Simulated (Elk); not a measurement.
Here is an Elk 11.2.3 (patched build) calculation.

The input elk.in:

```
tasks
  0
  21

xctype
  3

rgkmax
  8.0

gmaxvr
  14.0

lmaxapw
  9

lmaxo
  8

nrmtscf
  1.5

nempty
  8

epspot
  1e-06

epsengy
  1e-05

maxscl
  120

stype
  3

swidth
  0.001837466

tforce
  .true.

plot1d
  10 80
  0.0 0.0 0.0
  0.5 0.0 0.5
  0.5 0.25 0.75
  0.375 0.375 0.75
  0.0 0.0 0.0
  0.5 0.5 0.5
  0.625 0.25 0.625
  0.5 0.25 0.75
  0.5 0.5 0.5
  0.375 0.375 0.75

sppath
  './'

avec
  0.00000000000 3.82632690577 3.82632690577
  3.82632690577 0.00000000000 3.82632690577
  3.82632690577 3.82632690577 0.00000000000

atoms
  1
  'Al.in'
  1
  0.0000000000 0.0000000000 0.0000000000   0.000 0.000 0.000

ngridk
  11 11 11
```

File Al.in:

```
 'Al'                                       : spsymb
 'aluminium'                                : spname
  -13.0000                                  : spzn
   49184.33496                              : spmass
  0.554700E-06    2.2000    55.3437    400    : rminsp, rmt, rmaxsp, nrmt
   6                                        : nstsp
   1   0   1   2.00000  T                   : nsp, lsp, ksp, occsp, spcore
   2   0   1   2.00000  T
   2   1   1   2.00000  F
   2   1   2   4.00000  F
   3   0   1   2.00000  F
   3   1   1   1.00000  F
   1                                        : apword
    0.1500   0  F                           : apwe0, apwdm, apwve
   0                                        : nlx
  4    : nlorb
   0   2                                    : lorbl, lorbord
    0.1500   0  F                           : lorbe0, lorbdm, lorbve
    0.1500   1  F
   1   2                                    : lorbl, lorbord
    0.1500   0  F                           : lorbe0, lorbdm, lorbve
    0.1500   1  F
   1   2                                    : lorbl, lorbord
    0.1500   0  F                           : lorbe0, lorbdm, lorbve
   -2.5562   0  T
   2   2
    0.3000   0  F
    0.3000   1  F
```

Potentials or basis: APW+lo.

Run with:

```console
$ OMP_NUM_THREADS=2 elk
```

**Question.** What does it give for the band gap along the path?

**Answer.** None (metal or under the smearing width).

**Question.** What does it give for the density of states at the Fermi level?

**Answer.** 0.55 states/eV per cell.

Levels at the corners of the path, in eV from the Fermi level:
| point | band 4 | band 5 | band 6 | band 7 | band 8 | band 9 | band 10 |
| --- | --- | --- | --- | --- | --- | --- | --- |
| Γ | -11.07 | 12.52 | 12.52 | 12.52 | 13.81 | 13.81 | 13.81 |
| X | -2.89 | -1.63 | 5.29 | 5.50 | 5.50 | 8.88 | 24.87 |
| W | -0.83 | -0.83 | 0.21 | 0.94 | 15.74 | 15.74 | 16.09 |
| K | -1.86 | -1.34 | -0.47 | 6.46 | 8.13 | 15.50 | 21.42 |
| Γ | -11.07 | 12.52 | 12.52 | 12.52 | 13.81 | 13.81 | 13.81 |
| L | -4.54 | -4.41 | 11.17 | 11.17 | 11.40 | 11.40 | 15.04 |
| U | -1.86 | -1.34 | -0.47 | 6.46 | 8.13 | 15.50 | 21.42 |
| W | -0.83 | -0.83 | 0.21 | 0.94 | 15.74 | 15.74 | 16.09 |
| L | -4.54 | -4.41 | 11.17 | 11.17 | 11.40 | 11.40 | 15.04 |
| K | -1.86 | -1.34 | -0.47 | 6.46 | 8.13 | 15.50 | 21.42 |

Caveat: some core charge leaks from the spheres.

Run time: the LDA band structure behind this needed 3.7 s (wall time) on 2 threads of Arm Neoverse V2. The host was shared with other jobs.
